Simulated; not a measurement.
Which element?

Cell vectors (Å):

```
 3.2439  0.0000  0.0000
-1.6219  2.8093  0.0000
 0.0000  0.0000  5.1556
```

```csv
atom,a,b,c
X,0.3333,0.6667,0.2500
X,0.6667,0.3333,0.7500
```

Theory: r²SCAN, all-electron LAPW, scalar-relativistic. k mesh 16×16×10, strains of ±0.005, Fermi-Dirac smearing of 0.050 eV.

Elastic constants of a crystal by Kohn-Sham DFT: slopes of the stress over finite engineering strains of the given cell, Voigt indices, Cartesian axes as in the cell vectors.

| index | elastic (GPa) |
| --- | --- |
| 11 | 152.9 |
| 12 | 65.2 |
| 13 | 62.6 |
| 33 | 172.6 |
| 44 | 33.8 |

Q: All X atoms are one element. Which one was computed?

A: Zr; the crystal is Zr (P6_3/mmc).

Caveats: responses of metals move with mesh and smearing; elastic stability says nothing of phonons or of other phases.

Cost: the r2SCAN elastic-constant run behind this (2 atoms in its input) took 68 min on one thread of Arm Neoverse V1, with a peak memory of 1.9 GiB. The host was shared, and the program was a development build.
